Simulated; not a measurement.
# BaO2: elastic constants, part 2 of 2

Aim: for BaO2, tighten the relaxation for response calculations and get the elastic tensor.

DFT PBEsol, scalar-relativistic, plane waves, PAW.

## 3. Elastic constants, atoms relaxed

Input file input.yaml:

```yaml
crystal:
  lattice:
    - [-1.8867686595, 1.8867686595, 3.3771475499]
    - [1.8867686595, -1.8867686595, 3.3771475499]
    - [1.8867686595, 1.8867686595, -3.3771475499]
  atoms:
    - { symbol: Ba, position: [0.0, 0.0, 0.0] }
    - { symbol: O, position: [0.3912390599, 0.3912390599, 0.0] }
    - { symbol: O, position: [0.6087609401, 0.6087609401, 0.0] }
basis:
  ecutwfc: 420
kpoints:
  mp_grid: { grid: [10, 10, 10] }
hamiltonian:
  xc: pbesol
scf:
  occupations: { method: fixed }
output:
  forces: true
  stress: true
  eigenvalues: true
elastic:
  mode: relaxed_ion
  stencil: two_point
```

On the command line:

```
dft run input.yaml --threads 1 --pin off --max-ram 2560MiB --backend cpu --events-out ev --progress --plain --runs-dir out
```

Output:

```text
Warning: RAYON_NUM_THREADS=1 ignored (pool sized by the plan → 1); use --threads N
Engine: dft, aarch64-unknown-linux-gnu
Pseudopotentials: kind: paw
Pseudopotential: Ba, paw, valence charge 10, recommended cutoff 420 eV (normal), Ba.paw
Pseudopotential: O, paw, valence charge 6, recommended cutoff 420 eV (normal), O.paw
Functional definition: PBEsol
  exchange = pbesol_x
  correlation = pbesol_c
Crystal: 3 atoms, lattice volume = 48.089 Å³
Basis set: ecut = 420 eV, 919 PW (Γ), exchange–correlation on 60×60×60 points (8 copies of the dense FFT grid, shifted against one another)
Bands: 15, of which v1, the nominal top of the filled ones, is band 11 counted from 1 (10 counted from 0)
Symmetry: 16 space group operations
Space group: I4/mmm (ITA 139), of the structure as read, at distance tolerance 3.6e-5 Å
k-points: 102 of 1000
Non-local potential: Ba, projectors of the file, l = 0: 3, l = 1: 2, l = 2: 2, l = 3: 2
Non-local potential: O, projectors of the file, l = 0: 2, l = 1: 2, l = 2: 1
PAW form: soft (Blöchl's): semilocal exchange-correlation on the pseudo side does not see the compensation charge
PAW frozen core: Ba, regenerated for the run's functional, and the local potential with it (the file was generated under x = pbe(κ = 0.804, μ = 0.2195149727645171), c = pbe(β = 0.06672455060314922))
PAW frozen core: O, regenerated for the run's functional, and the local potential with it (the file was generated under x = pbe(κ = 0.804, μ = 0.2195149727645171), c = pbe(β = 0.06672455060314922))
PAW one-centre angular grid: Ba, 194 points (default); XC on 64 Gauss nodes
PAW one-centre angular grid: O, 110 points (default); XC on 64 Gauss nodes
Initial density: superposition of atomic densities (neutral atoms: chi_scale 0, normalization atom), corrected by the library's trained network
Initial wavefunctions: pseudopotential atomic-orbital guess
Functional: x = pbesol(κ = 0.804, μ = 0.12345679012345678), c = pbesol(β = 0.046)
SCF iter   1: F=—  HF=-6985.155330 eV  |F-HF|=—  |Δ(HF+E_count)|=         —  Δρ=1.46e-2  dr2=8.30e-2  ethr=1.77e-3  ⟨swp⟩=4.2  Hψ=8167  notcnv=0  defer=153
preconditioner: auto → none  [insulator: Δε(μ)=1.803 eV  Ē_g=13.951 eV  n_scr=14 (ndim 8)  ℏωp=23.9 eV  f_vac=0.007  ε∞_Penn≈3.9]
SCF iter   2: F=—  HF=-6985.139467 eV  |F-HF|=—  |Δ(HF+E_count)|=   1.59e-2  Δρ=7.38e-3  dr2=2.36e-2  ethr=3.77e-4  ⟨swp⟩=3.0  Hψ=3659  notcnv=0  defer=196
SCF iter   3: F=—  HF=-6985.132989 eV  |F-HF|=—  |Δ(HF+E_count)|=   6.48e-3  Δρ=1.42e-3  dr2=5.80e-4  ethr=1.07e-4  ⟨swp⟩=3.0  Hψ=2404  notcnv=0  defer=204
SCF iter   4: F=—  HF=-6985.133253 eV  |F-HF|=—  |Δ(HF+E_count)|=   2.64e-4  Δρ=3.06e-4  dr2=1.90e-5  ethr=2.64e-6  ⟨swp⟩=3.0  Hψ=2847  notcnv=0  defer=204
SCF iter   5: F=—  HF=-6985.133263 eV  |F-HF|=—  |Δ(HF+E_count)|=   9.65e-6  Δρ=3.88e-5  dr2=6.58e-7  ethr=8.63e-8  ⟨swp⟩=2.0  Hψ=2112  notcnv=0  defer=170
SCF iter   6: F=—  HF=-6985.133263 eV  |F-HF|=—  |Δ(HF+E_count)|=   3.33e-7  Δρ=6.89e-6  dr2=2.10e-8  ethr=2.99e-9  ⟨swp⟩=2.1  Hψ=2084  notcnv=0  defer=111
SCF iter   7: F=—  HF=-6985.133263 eV  |F-HF|=—  |Δ(HF+E_count)|=   1.21e-8  Δρ=1.81e-6  dr2=1.01e-9  ethr=9.54e-11  ⟨swp⟩=2.0  Hψ=2498  notcnv=0  defer=111
SCF iter   8: F=—  HF=-6985.133263 eV  |F-HF|=—  |Δ(HF+E_count)|=  3.44e-10  Δρ=1.68e-7  dr2=1.02e-11  ethr=4.61e-12  ⟨swp⟩=2.1  Hψ=2200  notcnv=0  defer=111
SCF iter   9: F=—  HF=-6985.133263 eV  |F-HF|=—  |Δ(HF+E_count)|=  1.91e-11  Δρ=3.40e-8  dr2=5.78e-13  ethr=4.64e-14 (applied; sched 1.00e-12)  ⟨swp⟩=2.1  Hψ=2533  notcnv=0  defer=111
SCF iter  10: F=-6985.133263 eV  HF=-6985.133263 eV  |F-HF|=9.09e-13  |Δ(HF+E_count)|=  1.82e-12  Δρ=2.09e-9  dr2=1.93e-15  ethr=1.00e-12  ⟨swp⟩=7.3  Hψ=9197  notcnv=0
SCF 1 converged in 10 iterations: F = -6985.133263 eV  dr2 = 1.93e-15
relax step   1: F+E_penalty+E_count = -6985.13326326 eV  Δ(F+E_penalty+E_count) = +0.000e0 eV  max|allowed force component| = 3.696e-4 eV/Å  Δτ_max = 0.0000 Å  (10 SCF iters, accepted)
[... from here on, the SCF cycles and remarks between the steps are left out ...]
relax step   2: F+E_penalty+E_count = -6985.13326326 eV  Δ(F+E_penalty+E_count) = -2.015e-9 eV  max|allowed force component| = 1.922e-4 eV/Å  Δτ_max = 0.0000 Å  (7 SCF iters, accepted)
relax step   3: F+E_penalty+E_count = -6985.13326326 eV  Δ(F+E_penalty+E_count) = -7.503e-10 eV  max|allowed force component| = 5.256e-8 eV/Å  Δτ_max = 0.0000 Å  (6 SCF iters, accepted)
relax step   1: F+E_penalty+E_count = -6985.13315783 eV  Δ(F+E_penalty+E_count) = +0.000e0 eV  max|allowed force component| = 1.569e-3 eV/Å  Δτ_max = 0.0000 Å  (8 SCF iters, accepted)
relax step   2: F+E_penalty+E_count = -6985.13315788 eV  Δ(F+E_penalty+E_count) = -4.981e-8 eV  max|allowed force component| = 1.846e-7 eV/Å  Δτ_max = 0.0000 Å  (6 SCF iters, accepted)
relax step   1: F+E_penalty+E_count = -6985.13319421 eV  Δ(F+E_penalty+E_count) = +0.000e0 eV  max|allowed force component| = 1.635e-3 eV/Å  Δτ_max = 0.0000 Å  (9 SCF iters, accepted)
relax step   2: F+E_penalty+E_count = -6985.13319425 eV  Δ(F+E_penalty+E_count) = -3.951e-8 eV  max|allowed force component| = 8.499e-4 eV/Å  Δτ_max = 0.0000 Å  (6 SCF iters, accepted)
relax step   3: F+E_penalty+E_count = -6985.13319426 eV  Δ(F+E_penalty+E_count) = -1.463e-8 eV  max|allowed force component| = 2.499e-7 eV/Å  Δτ_max = 0.0000 Å  (6 SCF iters, accepted)
relax step   1: F+E_penalty+E_count = -6985.13313662 eV  Δ(F+E_penalty+E_count) = +0.000e0 eV  max|allowed force component| = 5.949e-2 eV/Å  Δτ_max = 0.0000 Å  (8 SCF iters, accepted)
relax step   2: F+E_penalty+E_count = -6985.13318836 eV  Δ(F+E_penalty+E_count) = -5.174e-5 eV  max|allowed force component| = 3.081e-2 eV/Å  Δτ_max = 0.0006 Å  (7 SCF iters, accepted)
relax step   3: F+E_penalty+E_count = -6985.13320744 eV  Δ(F+E_penalty+E_count) = -1.908e-5 eV  max|allowed force component| = 1.911e-4 eV/Å  Δτ_max = 0.0006 Å  (7 SCF iters, accepted)
relax step   4: F+E_penalty+E_count = -6985.13320744 eV  Δ(F+E_penalty+E_count) = +3.252e-9 eV  max|allowed force component| = 4.448e-4 eV/Å  Δτ_max = 0.0000 Å  (6 SCF iters, rejected (line search))
relax step   5: F+E_penalty+E_count = -6985.13320744 eV  Δ(F+E_penalty+E_count) = -7.385e-10 eV  max|allowed force component| = 5.888e-7 eV/Å  Δτ_max = 0.0000 Å  (6 SCF iters, accepted)
relax step   1: F+E_penalty+E_count = -6985.13307342 eV  Δ(F+E_penalty+E_count) = +0.000e0 eV  max|allowed force component| = 5.860e-2 eV/Å  Δτ_max = 0.0000 Å  (9 SCF iters, accepted)
relax step   2: F+E_penalty+E_count = -6985.13312467 eV  Δ(F+E_penalty+E_count) = -5.125e-5 eV  max|allowed force component| = 3.056e-2 eV/Å  Δτ_max = 0.0006 Å  (7 SCF iters, accepted)
relax step   3: F+E_penalty+E_count = -6985.13314372 eV  Δ(F+E_penalty+E_count) = -1.905e-5 eV  max|allowed force component| = 1.927e-4 eV/Å  Δτ_max = 0.0006 Å  (7 SCF iters, accepted)
relax step   4: F+E_penalty+E_count = -6985.13314373 eV  Δ(F+E_penalty+E_count) = -7.576e-10 eV  max|allowed force component| = 9.392e-7 eV/Å  Δτ_max = 0.0000 Å  (6 SCF iters, accepted)
relax step   1: F+E_penalty+E_count = -6985.13322616 eV  Δ(F+E_penalty+E_count) = +0.000e0 eV  max|allowed force component| = 2.580e-3 eV/Å  Δτ_max = 0.0000 Å  (8 SCF iters, accepted)
relax step   2: F+E_penalty+E_count = -6985.13323030 eV  Δ(F+E_penalty+E_count) = -4.148e-6 eV  max|allowed force component| = 2.716e-4 eV/Å  Δτ_max = 0.0015 Å  (8 SCF iters, accepted)
relax step   3: F+E_penalty+E_count = -6985.13323035 eV  Δ(F+E_penalty+E_count) = -4.666e-8 eV  max|allowed force component| = 5.459e-5 eV/Å  Δτ_max = 0.0002 Å  (8 SCF iters, accepted)
relax step   4: F+E_penalty+E_count = -6985.13323035 eV  Δ(F+E_penalty+E_count) = -4.729e-11 eV  max|allowed force component| = 2.780e-5 eV/Å  Δτ_max = 0.0000 Å  (5 SCF iters, accepted)
relax step   1: F+E_penalty+E_count = -6985.13322616 eV  Δ(F+E_penalty+E_count) = +0.000e0 eV  max|allowed force component| = 2.580e-3 eV/Å  Δτ_max = 0.0000 Å  (8 SCF iters, accepted)
relax step   2: F+E_penalty+E_count = -6985.13323030 eV  Δ(F+E_penalty+E_count) = -4.148e-6 eV  max|allowed force component| = 2.716e-4 eV/Å  Δτ_max = 0.0015 Å  (8 SCF iters, accepted)
relax step   3: F+E_penalty+E_count = -6985.13323035 eV  Δ(F+E_penalty+E_count) = -4.666e-8 eV  max|allowed force component| = 5.459e-5 eV/Å  Δτ_max = 0.0002 Å  (8 SCF iters, accepted)
relax step   4: F+E_penalty+E_count = -6985.13323035 eV  Δ(F+E_penalty+E_count) = -4.184e-11 eV  max|allowed force component| = 2.780e-5 eV/Å  Δτ_max = 0.0000 Å  (5 SCF iters, accepted)
relax step   1: F+E_penalty+E_count = -6985.13323339 eV  Δ(F+E_penalty+E_count) = +0.000e0 eV  max|allowed force component| = 1.965e-5 eV/Å  Δτ_max = 0.0000 Å  (8 SCF iters, accepted)
relax step   1: F+E_penalty+E_count = -6985.13323339 eV  Δ(F+E_penalty+E_count) = +0.000e0 eV  max|allowed force component| = 1.965e-5 eV/Å  Δτ_max = 0.0000 Å  (8 SCF iters, accepted)
iter 1 solved again at ethr=1.00e-12 eV; its pass at ethr=3.10e-3 eV (dr2=3.18e-11 eV) is discarded
SCF iter   1: F=—  HF=-6985.133239 eV  |F-HF|=—  |Δ(HF+E_count)|=         —  Δρ=5.02e-7  dr2=3.32e-11  ethr=1.00e-12  ⟨swp⟩=2.4  Hψ=12998  notcnv=0  defer=13
SCF iter   2: F=—  HF=-6985.133233 eV  |F-HF|=—  |Δ(HF+E_count)|=   5.54e-6  Δρ=2.50e-7  dr2=9.84e-12  ethr=1.51e-13 (applied; sched 1.00e-12)  ⟨swp⟩=3.0  Hψ=5303  notcnv=0  defer=13
SCF iter   3: F=—  HF=-6985.133233 eV  |F-HF|=—  |Δ(HF+E_count)|=  1.18e-11  Δρ=1.66e-7  dr2=3.89e-12  ethr=4.47e-14 (applied; sched 1.00e-12)  ⟨swp⟩=1.0  Hψ=2565  notcnv=0  defer=13
SCF iter   4: F=—  HF=-6985.133233 eV  |F-HF|=—  |Δ(HF+E_count)|=  5.46e-12  Δρ=1.06e-7  dr2=1.45e-12  ethr=1.77e-14 (applied; sched 1.00e-12)  ⟨swp⟩=1.0  Hψ=2565  notcnv=0  defer=13
SCF iter   5: F=—  HF=-6985.133233 eV  |F-HF|=—  |Δ(HF+E_count)|=  4.55e-12  Δρ=6.97e-8  dr2=6.33e-13  ethr=6.61e-15 (applied; sched 1.00e-12)  ⟨swp⟩=1.0  Hψ=2565  notcnv=0  defer=13
SCF iter   6: F=—  HF=-6985.133233 eV  |F-HF|=—  |Δ(HF+E_count)|=    0.00e0  Δρ=5.65e-8  dr2=4.15e-13  ethr=2.88e-15 (applied; sched 1.00e-12)  ⟨swp⟩=1.0  Hψ=2565  notcnv=0  defer=13
SCF iter   7: F=—  HF=-6985.133233 eV  |F-HF|=—  |Δ(HF+E_count)|=  9.09e-13  Δρ=3.41e-8  dr2=1.52e-13  ethr=1.89e-15 (applied; sched 1.00e-12)  ⟨swp⟩=1.6  Hψ=2943  notcnv=0  defer=13
SCF iter   8: F=-6985.133233 eV  HF=-6985.133233 eV  |F-HF|=0.00e0  |Δ(HF+E_count)|=  2.73e-12  Δρ=1.44e-8  dr2=2.73e-14  ethr=1.00e-12  ⟨swp⟩=3.7  Hψ=7375  notcnv=0
SCF 36 converged in 8 iterations: F = -6985.133233 eV  dr2 = 2.73e-14
SCF converged after 10 iterations
Free energy (F): -6985.133263 eV
Harris-Foulkes:  -6985.133263 eV  (|F-HF|=1.82e-12)
Internal energy: -6985.133263 eV  (E = F + TS)
E sigma→0 (E₀):  -6985.133263 eV
Fermi energy:    8.893894 eV
--- Per-component energies (eV) ---
  E_band       = -24.348401
  E_kinetic    = 518.072091
  E_local      = -943.931813  (includes V_loc(G=0)·N_el)
  E_nonlocal   = 155.348423
  E_hartree    = 338.551126
  E_xc         = -313.779572
  E_vxc        = -324.152971  (∫ρ·V_xc dr)
  E_paw        = -5443.874393  (= ΣΔE_a)
  E_vpaw       = -106.791179  (= ΣTr[D̂ρ^β])
  E_aug_tail   = 0.004798  (compensation charges beyond the density's cutoff)
  E_ewald      = -1295.745931
  E_core_change = 0.222009  (= ΣΔE_core)
  E_smearing   = -0.000000  (= −TS)
  E_closure    = -0.000000  (closes the sum)
  Σ components = -6985.133263   (vs F -6985.133263, Δ=0.00e0)
--- Forces (eV/Å), atoms counted from 1 ---
  atom   1  Ba     0.00000000     0.00000000    -0.00000000
  atom   2  O      0.00000000     0.00000000    -0.00000002
  atom   3  O      0.00000000     0.00000000     0.00000002
  max |Σ_I F_I| component: 6.07e-18 eV/Å
--- Stress (GPa, compression-positive) ---
       -0.001009      -0.000000       0.000000
       -0.000000      -0.001009       0.000000
        0.000000      -0.000000      -0.005591
  P = ⅓ Tr σ = -0.0025 GPa (-0.025 kbar)
--- Band table (eV; the first three rows and the last of 102) ---
  k-point 0: bands = ["-17.2526", "-11.9045", "-5.3764", "-1.9084", "-1.9084", "-1.9002", "2.4168", "5.2717", "5.2717", "7.6870", "7.6870", "12.1553", "13.5793", "14.1615", "16.1859"]
  k-point 1: bands = ["-17.2041", "-11.9729", "-5.4099", "-2.0161", "-1.8986", "-1.8150", "2.4676", "4.8033", "5.2962", "7.5552", "7.8981", "12.6061", "14.1225", "14.1284", "15.8839"]
  k-point 2: bands = ["-17.0807", "-12.1145", "-5.5085", "-2.2846", "-1.8567", "-1.8265", "2.6115", "4.2192", "5.3829", "7.2342", "8.3632", "13.8413", "14.0425", "14.9878", "15.5623"]
  k-point 101: bands = ["-17.0324", "-12.0544", "-6.6342", "-2.2050", "-2.2050", "-1.1088", "3.4328", "5.3257", "5.3257", "8.8939", "8.8939", "10.9581", "13.3288", "14.9017", "16.9756"]
--- Elastic constants: 4 strain directions × 2 members + reference (group order 16) ---
  dense FFT box of the reference and of every strained cell: 30×30×30
  strains applied: 11, 33, 23, 12; error gains: componentwise 1.00 (the most a stress slope's error grows in a printed constant), spectral 1.41 (1 for all six strains in a standard setting)
  reference relaxed by the batch: 3 steps; max|allowed force component| 3.70e-4 eV/Å at the deck's positions, 5.26e-8 at the last accepted step, 1.77e-8 by the solve of record
  largest displacement 7.5e-6 Å; the constants are those of the deck's cell at these positions:
  atoms:
    - { symbol: Ba, position: [2.0901094161535098e-23, 2.0901094161546695e-23, 1.1064832758106254e-35] }
    - { symbol: O, position: [0.3912401678203204, 0.3912401678203204, -4.386059832042118e-36] }
    - { symbol: O, position: [0.6087598321796795, 0.6087598321796795, -6.678772926064135e-36] }
  C = ∂σ_k/∂η_j (tension-positive GPa; Voigt order 11 22 33 23 13 12):
       138.083     71.095     37.643      0.000      0.000      0.000
        71.095    138.083     37.643      0.000      0.000      0.000
        37.559     37.559    147.047      0.000      0.000     -0.000
         0.000      0.000      0.000     31.029      0.000      0.000
         0.000      0.000      0.000      0.000     31.029      0.000
         0.000      0.000      0.000      0.000      0.000     52.301
  reference stress σ⁰ (GPa):      0.001      0.001      0.006      0.000     -0.000      0.000
  C* (energy form; C + prestress term) asymmetry max|C*_kj − C*_jk| = 8.029e-2 GPa — a small one proves nothing (zero by symmetry where the batch's group is 432, −43m or m−3m); a large one is finite-difference/SCF noise where every solve meets its electron count
  moduli (Voigt/Reuss/Hill, GPa): K = 79.53/79.16/79.34   G = 41.33/38.31/39.82   E = 102.34   ν = 0.285
  mechanically stable: yes (min eigenvalue of sym C = 31.03 GPa)
  the stresses are not corrected for the forces that the relaxations left standing (`elastic.f_tol`)
  strain η (Voigt 11):  stress-route row diagonal C_11 = 138.08 GPa, energy-path curvature d²(F+E_count+ΔE)/dδ²/Ω₀ = 138.45 GPa
         δ    σ_11 (GPa)             F (eV)   n_scf  n_hpsi   n_pw
    -2.000e-3      -0.2771       -6985.1331579       8   43113    954   relax 2 steps, max|allowed force component| 1.85e-7 eV/Å
     2.000e-3       0.2752       -6985.1331943       8   43801    957   relax 3 steps, max|allowed force component| 2.50e-7 eV/Å
  strain η (Voigt 33):  stress-route row diagonal C_33 = 147.05 GPa, energy-path curvature d²(F+E_count+ΔE)/dδ²/Ω₀ = 146.80 GPa
         δ    σ_33 (GPa)             F (eV)   n_scf  n_hpsi   n_pw
    -2.000e-3      -0.2939       -6985.1332074       8   25477    954   relax 5 steps, max|allowed force component| 5.89e-7 eV/Å
     2.000e-3       0.2943       -6985.1331437       8   25661    957   relax 4 steps, max|allowed force component| 9.39e-7 eV/Å
  strain η (Voigt 23):  stress-route row diagonal C_44 = 31.03 GPa, energy-path curvature d²(F+E_count+ΔE)/dδ²/Ω₀ = 31.33 GPa
         δ    σ_23 (GPa)             F (eV)   n_scf  n_hpsi   n_pw
    -2.000e-3      -0.0621       -6985.1332304       8   73503    955   relax 4 steps, max|allowed force component| 2.78e-5 eV/Å
     2.000e-3       0.0621       -6985.1332304       8   73846    955   relax 4 steps, max|allowed force component| 2.78e-5 eV/Å
  strain η (Voigt 12):  stress-route row diagonal C_66 = 52.30 GPa, energy-path curvature d²(F+E_count+ΔE)/dδ²/Ω₀ = 52.35 GPa
         δ    σ_12 (GPa)             F (eV)   n_scf  n_hpsi   n_pw
    -2.000e-3      -0.1046       -6985.1332334       8   42305    954   relax 1 steps, max|allowed force component| 1.97e-5 eV/Å
     2.000e-3       0.1046       -6985.1332334       8   42637    954   relax 1 steps, max|allowed force component| 1.97e-5 eV/Å
```

Run time: 4.1 min. Hardware: 1 thread of Arm Neoverse V1, shared host; peak memory 0.49 GiB.

Derived from the tensor and the density, 5.847 g/cm³, with v_l = √((B+4G/3)/ρ), v_t = √(G/ρ), v_m = [(2/v_t³+1/v_l³)/3]^(−1/3) and Θ = (ħ/k_B)·v_m·(6π²n/V)^(1/3):

| quantity | value |
| --- | --- |
| bulk modulus B | 79.3 GPa |
| shear modulus G | 39.8 GPa |
| B/G | 1.99 |
| universal anisotropy index | 0.40 |
| sound speeds v_l, v_t | 4759, 2610 m/s |
| Debye temperature Θ | 344 K |

Young's modulus by Cartesian direction:

```tsv
direction	E (GPa)
(1, 0, 0)	99
(0, 1, 0)	99
(0, 0, 1)	134
(1, 1, 0)	135
(1, 0, 1)	85
(0, 1, 1)	85
(1, 1, 1)	94
```

## 4. What came out

The summary covers parts 1 to 2.

| quantity | value |
| --- | --- |
| C11, C12, C44 (relaxed-ion) | 138, 71, 31 GPa |
| C33, C13, C66 (relaxed-ion) | 147, 38, 52 GPa |
| B, G, E (Hill) (relaxed-ion) | 79, 40, 102 GPa |
| Poisson ratio (relaxed-ion) | 0.29 |
| Debye temperature | 344 K |

**Reading.** The tensor is positive definite (least eigenvalue 31 GPa), so the crystal resists every homogeneous strain. B/G = 1.99 lies over 1.75, which by Pugh's rule of thumb suggests ductile behaviour (a rule drawn from metals; insulators like this are brittle in practice); Young's modulus ranges from about 84 to 135 GPa with direction. Against the measured lattice constant a of BaO2, 3.8154 Å (298.15 K; a printed reference work, data compilation), the calculated 3.774 Å is off by -1.1 %. That is the cell relaxed with PBEsol. Against the measured lattice constant c of BaO2, 6.8513 Å (298.15 K; a printed reference work, data compilation), the calculated 6.754 Å is off by -1.4 %. The calculation is for a static lattice.
